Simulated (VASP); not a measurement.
# SiRu (Pm-3m) in VASP: further runs, part 4 of 5

VASP 6.6.1.

## Step 50: Equation of state, PBE, 12.03 Å³/atom

INCAR

```
  PREC = Accurate
  ENCUT = 400
  EDIFF = 1E-7
  ISMEAR = 1
  SIGMA = 0.2
  LREAL = False
  LASPH = True
  NELM = 100
  ALGO = Normal
  ISIF = 2
  LWAVE = False
  LCHARG = False
  GGA = PE
  ADDGRID = False
```

KPOINTS

```
Automatic mesh
0
Gamma
  12 12 12
```

POSCAR

```
SiRu
1.0
    2.8866662573      0.0000000000      0.0000000000
    0.0000000000      2.8866662573      0.0000000000
    0.0000000000      0.0000000000      2.8866662573
Ru Si
1 1
Direct
    0.0000000000      0.0000000000      0.0000000000
    0.5000000000      0.5000000000      0.5000000000
```

Launch:

```sh
$ cat potpaw_PBE.64/Ru_pv/POTCAR potpaw_PBE.64/Si/POTCAR > POTCAR
$ mpirun -np 1 vasp_std > vasp.out
```

It took 11 s on 1 thread of Intel Xeon 6975P-C (Granite Rapids), shared host; peak memory 0.13 GiB.

These settings aren't checked as converged: the numbers below hold their error.

Results:

* Free energy: -15.8478 eV
* Pressure: 14.0 GPa
* Band gap on the k mesh: none (metal or under the smearing width)

## Step 51: Equation of state, PBE, 12.77 Å³/atom

INCAR is that of step 50.

KPOINTS is that of step 50.

POSCAR

```
SiRu
1.0
    2.9449984634      0.0000000000      0.0000000000
    0.0000000000      2.9449984634      0.0000000000
    0.0000000000      0.0000000000      2.9449984634
Ru Si
1 1
Direct
    0.0000000000      0.0000000000      0.0000000000
    0.5000000000      0.5000000000      0.5000000000
```

Potentials or basis: VASP PAW PBE potentials, release 64 (Ru_pv, Si).

Launch:

```sh
$ cat potpaw_PBE.64/Ru_pv/POTCAR potpaw_PBE.64/Si/POTCAR > POTCAR
$ mpirun -np 1 vasp_std > vasp.out
```

It took 9.4 s on 1 thread of Intel Xeon 6975P-C (Granite Rapids), shared host; peak memory 0.13 GiB.

These settings aren't checked as converged: the numbers below hold their error.

Results:

```
Free energy            : -15.9017 eV
Pressure               : -2.6 GPa
Band gap on the k mesh : none (metal or under the smearing width)
```

## Step 52: Equation of state, PBE, 12.03 Å³/atom

INCAR: that of step 51 with these lines changed.

```diff
@@ -4,3 +4,3 @@
   ISMEAR = 1
-  SIGMA = 0.2
+  SIGMA = 0.1
   LREAL = False
```

KPOINTS is that of step 51.

POSCAR

```
SiRu
1.0
    2.8866662573      0.0000000000      0.0000000000
    0.0000000000      2.8866662573      0.0000000000
    0.0000000000      0.0000000000      2.8866662573
Ru Si
1 1
Direct
    0.0000000000      0.0000000000      0.0000000000
    0.5000000000      0.5000000000      0.5000000000
```

Launch:

```sh
$ cat potpaw_PBE.64/Ru_pv/POTCAR potpaw_PBE.64/Si/POTCAR > POTCAR
$ mpirun -np 1 vasp_std > vasp.out
```

It took 10 s on 1 thread of Intel Xeon 6975P-C (Granite Rapids), shared host; peak memory 0.13 GiB.

The run converged, but some of its settings lie outside the range that counts as converged, so its numbers aren't taken as properties of the crystal.

What came out:

* Free energy: -15.8474 eV
* Pressure: 14.0 GPa
* Band gap on the k mesh: none (metal or under the smearing width)

## Step 53: Equation of state, PBE, 12.77 Å³/atom

INCAR is that of step 52.

KPOINTS is that of step 52.

POSCAR

```
SiRu
1.0
    2.9449984634      0.0000000000      0.0000000000
    0.0000000000      2.9449984634      0.0000000000
    0.0000000000      0.0000000000      2.9449984634
Ru Si
1 1
Direct
    0.0000000000      0.0000000000      0.0000000000
    0.5000000000      0.5000000000      0.5000000000
```

Launch:

```sh
$ cat potpaw_PBE.64/Ru_pv/POTCAR potpaw_PBE.64/Si/POTCAR > POTCAR
$ mpirun -np 1 vasp_std > vasp.out
```

Wall time 11 s (1 thread of Intel Xeon 6975P-C (Granite Rapids), shared host); peak memory 0.13 GiB.

The run converged, but some of its settings lie outside the range that counts as converged, so its numbers aren't taken as properties of the crystal.

What came out:

```
Free energy            : -15.9014 eV
Pressure               : -2.6 GPa
Band gap on the k mesh : none (metal or under the smearing width)
```

## Step 54: Equation of state, PBE, 12.03 Å³/atom

INCAR: that of step 53 with these lines changed.

```diff
@@ -4,3 +4,3 @@
   ISMEAR = 1
-  SIGMA = 0.1
+  SIGMA = 0.05
   LREAL = False
```

KPOINTS is that of step 53.

POSCAR

```
SiRu
1.0
    2.8866662573      0.0000000000      0.0000000000
    0.0000000000      2.8866662573      0.0000000000
    0.0000000000      0.0000000000      2.8866662573
Ru Si
1 1
Direct
    0.0000000000      0.0000000000      0.0000000000
    0.5000000000      0.5000000000      0.5000000000
```

Potentials or basis: VASP PAW PBE potentials, release 64 (Ru_pv, Si).

Launch:

```sh
$ cat potpaw_PBE.64/Ru_pv/POTCAR potpaw_PBE.64/Si/POTCAR > POTCAR
$ mpirun -np 1 vasp_std > vasp.out
```

Wall time 7.2 s (1 thread of Intel Xeon 6975P-C (Granite Rapids), shared host); peak memory 0.13 GiB.

These settings aren't checked as converged: the numbers below hold their error.

Results:

```
Free energy            : -15.8473 eV
Pressure               : 13.9 GPa
Band gap on the k mesh : none (metal or under the smearing width)
```

## Step 55: Equation of state, PBE, 12.77 Å³/atom

INCAR is that of step 54.

KPOINTS is that of step 54.

POSCAR

```
SiRu
1.0
    2.9449984634      0.0000000000      0.0000000000
    0.0000000000      2.9449984634      0.0000000000
    0.0000000000      0.0000000000      2.9449984634
Ru Si
1 1
Direct
    0.0000000000      0.0000000000      0.0000000000
    0.5000000000      0.5000000000      0.5000000000
```

Launch:

```sh
$ cat potpaw_PBE.64/Ru_pv/POTCAR potpaw_PBE.64/Si/POTCAR > POTCAR
$ mpirun -np 1 vasp_std > vasp.out
```

It took 7.1 s on 1 thread of Intel Xeon 6975P-C (Granite Rapids), shared host; peak memory 0.14 GiB.

The run converged, but some of its settings lie outside the range that counts as converged, so its numbers aren't taken as properties of the crystal.

Results:

```yaml
Free_energy: -15.9012 eV
Pressure: -2.6 GPa
Band_gap_on_the_k_mesh: none (metal or under the smearing width)
```

## Step 56: Equation of state, PBE, 12.03 Å³/atom

INCAR: that of step 55 with these lines changed.

```diff
@@ -4,3 +4,3 @@
   ISMEAR = 1
-  SIGMA = 0.05
+  SIGMA = 0.02
   LREAL = False
```

KPOINTS is that of step 55.

POSCAR

```
SiRu
1.0
    2.8866662573      0.0000000000      0.0000000000
    0.0000000000      2.8866662573      0.0000000000
    0.0000000000      0.0000000000      2.8866662573
Ru Si
1 1
Direct
    0.0000000000      0.0000000000      0.0000000000
    0.5000000000      0.5000000000      0.5000000000
```

Launch:

```sh
$ cat potpaw_PBE.64/Ru_pv/POTCAR potpaw_PBE.64/Si/POTCAR > POTCAR
$ mpirun -np 1 vasp_std > vasp.out
```

It took 7.1 s on 1 thread of Intel Xeon 6975P-C (Granite Rapids), shared host; peak memory 0.13 GiB.

The run converged, but some of its settings lie outside the range that counts as converged, so its numbers aren't taken as properties of the crystal.

Results:

- Free energy: -15.8471 eV
- Pressure: 13.9 GPa
- Band gap on the k mesh: none (metal or under the smearing width)

## Step 57: Equation of state, PBE, 12.77 Å³/atom

INCAR is that of step 56.

KPOINTS is that of step 56.

POSCAR

```
SiRu
1.0
    2.9449984634      0.0000000000      0.0000000000
    0.0000000000      2.9449984634      0.0000000000
    0.0000000000      0.0000000000      2.9449984634
Ru Si
1 1
Direct
    0.0000000000      0.0000000000      0.0000000000
    0.5000000000      0.5000000000      0.5000000000
```

Potentials or basis: VASP PAW PBE potentials, release 64 (Ru_pv, Si).

Launch:

```sh
$ cat potpaw_PBE.64/Ru_pv/POTCAR potpaw_PBE.64/Si/POTCAR > POTCAR
$ mpirun -np 1 vasp_std > vasp.out
```

It took 7.4 s on 1 thread of Intel Xeon 6975P-C (Granite Rapids), shared host; peak memory 0.13 GiB.

The run converged, but some of its settings lie outside the range that counts as converged, so its numbers aren't taken as properties of the crystal.

What came out:

| Item | Value |
| --- | --- |
| Free energy | -15.9010 eV |
| Pressure | -2.6 GPa |
| Band gap on the k mesh | none (metal or under the smearing width) |

## Step 58: Equation of state, PBE, 12.03 Å³/atom

INCAR: that of step 57 with these lines changed.

```diff
@@ -1,2 +1,2 @@
-  PREC = Accurate
+  PREC = Low
   ENCUT = 400
@@ -4,3 +4,3 @@
   ISMEAR = 1
-  SIGMA = 0.02
+  SIGMA = 0.15
   LREAL = False
```

KPOINTS is that of step 57.

POSCAR

```
SiRu
1.0
    2.8866662573      0.0000000000      0.0000000000
    0.0000000000      2.8866662573      0.0000000000
    0.0000000000      0.0000000000      2.8866662573
Ru Si
1 1
Direct
    0.0000000000      0.0000000000      0.0000000000
    0.5000000000      0.5000000000      0.5000000000
```

Launch:

```sh
$ cat potpaw_PBE.64/Ru_pv/POTCAR potpaw_PBE.64/Si/POTCAR > POTCAR
$ mpirun -np 1 vasp_std > vasp.out
```

Run time: 3.5 s. Hardware: 1 thread of Intel Xeon 6975P-C (Granite Rapids), shared host; peak memory 0.12 GiB.

These settings aren't checked as converged: the numbers below hold their error.

Results:

| Quantity | Value |
| --- | --- |
| Free energy | -15.8504 eV |
| Pressure | 13.9 GPa |
| Band gap on the k mesh | none (metal or under the smearing width) |

## Step 59: Equation of state, PBE, 12.77 Å³/atom

INCAR is that of step 58.

KPOINTS is that of step 58.

POSCAR

```
SiRu
1.0
    2.9449984634      0.0000000000      0.0000000000
    0.0000000000      2.9449984634      0.0000000000
    0.0000000000      0.0000000000      2.9449984634
Ru Si
1 1
Direct
    0.0000000000      0.0000000000      0.0000000000
    0.5000000000      0.5000000000      0.5000000000
```

Launch:

```sh
$ cat potpaw_PBE.64/Ru_pv/POTCAR potpaw_PBE.64/Si/POTCAR > POTCAR
$ mpirun -np 1 vasp_std > vasp.out
```

Run time: 3.5 s. Hardware: 1 thread of Intel Xeon 6975P-C (Granite Rapids), shared host; peak memory 0.12 GiB.

These settings aren't checked as converged: the numbers below hold their error.

What came out:

* Free energy: -15.9034 eV
* Pressure: -2.7 GPa
* Band gap on the k mesh: none (metal or under the smearing width)

## Step 60: Equation of state, PBE, 12.03 Å³/atom

INCAR: that of step 59 with these lines changed.

```diff
@@ -1,2 +1,2 @@
-  PREC = Low
+  PREC = Normal
   ENCUT = 400
```

KPOINTS is that of step 59.

POSCAR

```
SiRu
1.0
    2.8866662573      0.0000000000      0.0000000000
    0.0000000000      2.8866662573      0.0000000000
    0.0000000000      0.0000000000      2.8866662573
Ru Si
1 1
Direct
    0.0000000000      0.0000000000      0.0000000000
    0.5000000000      0.5000000000      0.5000000000
```

Potentials or basis: VASP PAW PBE potentials, release 64 (Ru_pv, Si).

Launch:

```sh
$ cat potpaw_PBE.64/Ru_pv/POTCAR potpaw_PBE.64/Si/POTCAR > POTCAR
$ mpirun -np 1 vasp_std > vasp.out
```

Wall time 3.6 s (1 thread of Intel Xeon 6975P-C (Granite Rapids), shared host); peak memory 0.12 GiB.

These settings aren't checked as converged: the numbers below hold their error.

What came out:

```
Free energy            : -15.8476 eV
Pressure               : 14.0 GPa
Band gap on the k mesh : none (metal or under the smearing width)
```

## Step 61: Equation of state, PBE, 12.77 Å³/atom

INCAR is that of step 60.

KPOINTS is that of step 60.

POSCAR

```
SiRu
1.0
    2.9449984634      0.0000000000      0.0000000000
    0.0000000000      2.9449984634      0.0000000000
    0.0000000000      0.0000000000      2.9449984634
Ru Si
1 1
Direct
    0.0000000000      0.0000000000      0.0000000000
    0.5000000000      0.5000000000      0.5000000000
```

Launch:

```sh
$ cat potpaw_PBE.64/Ru_pv/POTCAR potpaw_PBE.64/Si/POTCAR > POTCAR
$ mpirun -np 1 vasp_std > vasp.out
```

Wall time 3.5 s (1 thread of Intel Xeon 6975P-C (Granite Rapids), shared host); peak memory 0.12 GiB.

The run converged, but some of its settings lie outside the range that counts as converged, so its numbers aren't taken as properties of the crystal.

What came out:

```yaml
Free_energy: -15.9016 eV
Pressure: -2.6 GPa
Band_gap_on_the_k_mesh: none (metal or under the smearing width)
```

## Step 62: Equation of state, PBE, 12.03 Å³/atom

INCAR: that of step 61 with these lines changed.

```diff
@@ -1,2 +1,2 @@
-  PREC = Normal
+  PREC = Accurate
   ENCUT = 400
@@ -5,3 +5,3 @@
   SIGMA = 0.15
-  LREAL = False
+  LREAL = Auto
   LASPH = True
```

KPOINTS is that of step 61.

POSCAR

```
SiRu
1.0
    2.8866662573      0.0000000000      0.0000000000
    0.0000000000      2.8866662573      0.0000000000
    0.0000000000      0.0000000000      2.8866662573
Ru Si
1 1
Direct
    0.0000000000      0.0000000000      0.0000000000
    0.5000000000      0.5000000000      0.5000000000
```

Launch:

```sh
$ cat potpaw_PBE.64/Ru_pv/POTCAR potpaw_PBE.64/Si/POTCAR > POTCAR
$ mpirun -np 1 vasp_std > vasp.out
```

It took 13 s on 1 thread of Intel Xeon 6975P-C (Granite Rapids), shared host; peak memory 0.13 GiB.

These settings aren't checked as converged: the numbers below hold their error.

What came out:

* Free energy: -15.8486 eV
* Pressure: 13.9 GPa
* Band gap on the k mesh: none (metal or under the smearing width)

## Step 63: Equation of state, PBE, 12.77 Å³/atom

INCAR is that of step 62.

KPOINTS is that of step 62.

POSCAR

```
SiRu
1.0
    2.9449984634      0.0000000000      0.0000000000
    0.0000000000      2.9449984634      0.0000000000
    0.0000000000      0.0000000000      2.9449984634
Ru Si
1 1
Direct
    0.0000000000      0.0000000000      0.0000000000
    0.5000000000      0.5000000000      0.5000000000
```

Potentials or basis: VASP PAW PBE potentials, release 64 (Ru_pv, Si).

Launch:

```sh
$ cat potpaw_PBE.64/Ru_pv/POTCAR potpaw_PBE.64/Si/POTCAR > POTCAR
$ mpirun -np 1 vasp_std > vasp.out
```

Wall time 21 s (1 thread of Intel Xeon 6975P-C (Granite Rapids), shared host); peak memory 0.13 GiB.

These settings aren't checked as converged: the numbers below hold their error.

What came out:

```
Free energy            : -15.9026 eV
Pressure               : -2.6 GPa
Band gap on the k mesh : none (metal or under the smearing width)
```

## Step 64: Equation of state, PBE, 12.03 Å³/atom

INCAR: that of step 63 with these lines changed.

```diff
@@ -2,6 +2,6 @@
   ENCUT = 400
-  EDIFF = 1E-7
+  EDIFF = 0.01
   ISMEAR = 1
   SIGMA = 0.15
-  LREAL = Auto
+  LREAL = False
   LASPH = True
```

KPOINTS is that of step 63.

POSCAR

```
SiRu
1.0
    2.8866662573      0.0000000000      0.0000000000
    0.0000000000      2.8866662573      0.0000000000
    0.0000000000      0.0000000000      2.8866662573
Ru Si
1 1
Direct
    0.0000000000      0.0000000000      0.0000000000
    0.5000000000      0.5000000000      0.5000000000
```

Launch:

```sh
$ cat potpaw_PBE.64/Ru_pv/POTCAR potpaw_PBE.64/Si/POTCAR > POTCAR
$ mpirun -np 1 vasp_std > vasp.out
```

Run time: 5.2 s. Hardware: 1 thread of Intel Xeon 6975P-C (Granite Rapids), shared host; peak memory 0.13 GiB.

These settings aren't checked as converged: the numbers below hold their error.

What came out:

* Free energy: -15.8476 eV
* Pressure: 14.2 GPa
* Band gap on the k mesh: none (metal or under the smearing width)

## Step 65: Equation of state, PBE, 12.77 Å³/atom

INCAR is that of step 64.

KPOINTS is that of step 64.

POSCAR

```
SiRu
1.0
    2.9449984634      0.0000000000      0.0000000000
    0.0000000000      2.9449984634      0.0000000000
    0.0000000000      0.0000000000      2.9449984634
Ru Si
1 1
Direct
    0.0000000000      0.0000000000      0.0000000000
    0.5000000000      0.5000000000      0.5000000000
```

Launch:

```sh
$ cat potpaw_PBE.64/Ru_pv/POTCAR potpaw_PBE.64/Si/POTCAR > POTCAR
$ mpirun -np 1 vasp_std > vasp.out
```

It took 4.7 s on 1 thread of Intel Xeon 6975P-C (Granite Rapids), shared host; peak memory 0.14 GiB.

These settings aren't checked as converged: the numbers below hold their error.

Results:

| Property | Result |
| --- | --- |
| Free energy | -15.9016 eV |
| Pressure | -2.2 GPa |
| Band gap on the k mesh | none (metal or under the smearing width) |

## Step 66: Equation of state, PBE, 12.03 Å³/atom

INCAR: that of step 65 with these lines changed.

```diff
@@ -2,3 +2,3 @@
   ENCUT = 400
-  EDIFF = 0.01
+  EDIFF = 0.001
   ISMEAR = 1
```

KPOINTS is that of step 65.

POSCAR

```
SiRu
1.0
    2.8866662573      0.0000000000      0.0000000000
    0.0000000000      2.8866662573      0.0000000000
    0.0000000000      0.0000000000      2.8866662573
Ru Si
1 1
Direct
    0.0000000000      0.0000000000      0.0000000000
    0.5000000000      0.5000000000      0.5000000000
```

Potentials or basis: VASP PAW PBE potentials, release 64 (Ru_pv, Si).

Launch:

```sh
$ cat potpaw_PBE.64/Ru_pv/POTCAR potpaw_PBE.64/Si/POTCAR > POTCAR
$ mpirun -np 1 vasp_std > vasp.out
```

Run time: 4.9 s. Hardware: 1 thread of Intel Xeon 6975P-C (Granite Rapids), shared host; peak memory 0.13 GiB.

The run converged, but some of its settings lie outside the range that counts as converged, so its numbers aren't taken as properties of the crystal.

Results:

```
Free energy            : -15.8476 eV
Pressure               : 14.2 GPa
Band gap on the k mesh : none (metal or under the smearing width)
```

## Step 67: Equation of state, PBE, 12.77 Å³/atom

INCAR is that of step 66.

KPOINTS is that of step 66.

POSCAR

```
SiRu
1.0
    2.9449984634      0.0000000000      0.0000000000
    0.0000000000      2.9449984634      0.0000000000
    0.0000000000      0.0000000000      2.9449984634
Ru Si
1 1
Direct
    0.0000000000      0.0000000000      0.0000000000
    0.5000000000      0.5000000000      0.5000000000
```

Launch:

```sh
$ cat potpaw_PBE.64/Ru_pv/POTCAR potpaw_PBE.64/Si/POTCAR > POTCAR
$ mpirun -np 1 vasp_std > vasp.out
```

It took 7.2 s on 1 thread of Intel Xeon 6975P-C (Granite Rapids), shared host; peak memory 0.13 GiB.

These settings aren't checked as converged: the numbers below hold their error.

What came out:

- Free energy: -15.9016 eV
- Pressure: -2.2 GPa
- Band gap on the k mesh: none (metal or under the smearing width)

## Step 68: Equation of state, PBE, 12.03 Å³/atom

INCAR: that of step 67 with these lines changed.

```diff
@@ -2,3 +2,3 @@
   ENCUT = 400
-  EDIFF = 0.001
+  EDIFF = 1E-4
   ISMEAR = 1
```

KPOINTS is that of step 67.

POSCAR

```
SiRu
1.0
    2.8866662573      0.0000000000      0.0000000000
    0.0000000000      2.8866662573      0.0000000000
    0.0000000000      0.0000000000      2.8866662573
Ru Si
1 1
Direct
    0.0000000000      0.0000000000      0.0000000000
    0.5000000000      0.5000000000      0.5000000000
```

Launch:

```sh
$ cat potpaw_PBE.64/Ru_pv/POTCAR potpaw_PBE.64/Si/POTCAR > POTCAR
$ mpirun -np 1 vasp_std > vasp.out
```

Run time: 5.1 s. Hardware: 1 thread of Intel Xeon 6975P-C (Granite Rapids), shared host; peak memory 0.14 GiB.

These settings aren't checked as converged: the numbers below hold their error.

What came out:

| Property | Result |
| --- | --- |
| Free energy | -15.8476 eV |
| Pressure | 14.2 GPa |
| Band gap on the k mesh | none (metal or under the smearing width) |

## Step 69: Equation of state, PBE, 12.77 Å³/atom

INCAR is that of step 68.

KPOINTS is that of step 68.

POSCAR

```
SiRu
1.0
    2.9449984634      0.0000000000      0.0000000000
    0.0000000000      2.9449984634      0.0000000000
    0.0000000000      0.0000000000      2.9449984634
Ru Si
1 1
Direct
    0.0000000000      0.0000000000      0.0000000000
    0.5000000000      0.5000000000      0.5000000000
```

Potentials or basis: VASP PAW PBE potentials, release 64 (Ru_pv, Si).

Launch:

```sh
$ cat potpaw_PBE.64/Ru_pv/POTCAR potpaw_PBE.64/Si/POTCAR > POTCAR
$ mpirun -np 1 vasp_std > vasp.out
```

It took 5.2 s on 1 thread of Intel Xeon 6975P-C (Granite Rapids), shared host; peak memory 0.14 GiB.

These settings aren't checked as converged: the numbers below hold their error.

Results:

| Item | Value |
| --- | --- |
| Free energy | -15.9016 eV |
| Pressure | -2.3 GPa |
| Band gap on the k mesh | none (metal or under the smearing width) |

## Step 70: Equation of state, PBE, 12.03 Å³/atom

INCAR: that of step 69 with these lines changed.

```diff
@@ -2,3 +2,3 @@
   ENCUT = 400
-  EDIFF = 1E-4
+  EDIFF = 1E-5
   ISMEAR = 1
```

KPOINTS is that of step 69.

POSCAR

```
SiRu
1.0
    2.8866662573      0.0000000000      0.0000000000
    0.0000000000      2.8866662573      0.0000000000
    0.0000000000      0.0000000000      2.8866662573
Ru Si
1 1
Direct
    0.0000000000      0.0000000000      0.0000000000
    0.5000000000      0.5000000000      0.5000000000
```

Launch:

```sh
$ cat potpaw_PBE.64/Ru_pv/POTCAR potpaw_PBE.64/Si/POTCAR > POTCAR
$ mpirun -np 1 vasp_std > vasp.out
```

Wall time 7.8 s (1 thread of Intel Xeon 6975P-C (Granite Rapids), shared host); peak memory 0.13 GiB.

The run converged, but some of its settings lie outside the range that counts as converged, so its numbers aren't taken as properties of the crystal.

What came out:

| Property | Result |
| --- | --- |
| Free energy | -15.8476 eV |
| Pressure | 14.0 GPa |
| Band gap on the k mesh | none (metal or under the smearing width) |

## Step 71: Equation of state, PBE, 12.77 Å³/atom

INCAR is that of step 70.

KPOINTS is that of step 70.

POSCAR

```
SiRu
1.0
    2.9449984634      0.0000000000      0.0000000000
    0.0000000000      2.9449984634      0.0000000000
    0.0000000000      0.0000000000      2.9449984634
Ru Si
1 1
Direct
    0.0000000000      0.0000000000      0.0000000000
    0.5000000000      0.5000000000      0.5000000000
```

Launch:

```sh
$ cat potpaw_PBE.64/Ru_pv/POTCAR potpaw_PBE.64/Si/POTCAR > POTCAR
$ mpirun -np 1 vasp_std > vasp.out
```

Wall time 9 s (1 thread of Intel Xeon 6975P-C (Granite Rapids), shared host); peak memory 0.13 GiB.

The run converged, but some of its settings lie outside the range that counts as converged, so its numbers aren't taken as properties of the crystal.

What came out:

* Free energy: -15.9016 eV
* Pressure: -2.6 GPa
* Band gap on the k mesh: none (metal or under the smearing width)

(Continued in part 5 of 5.)
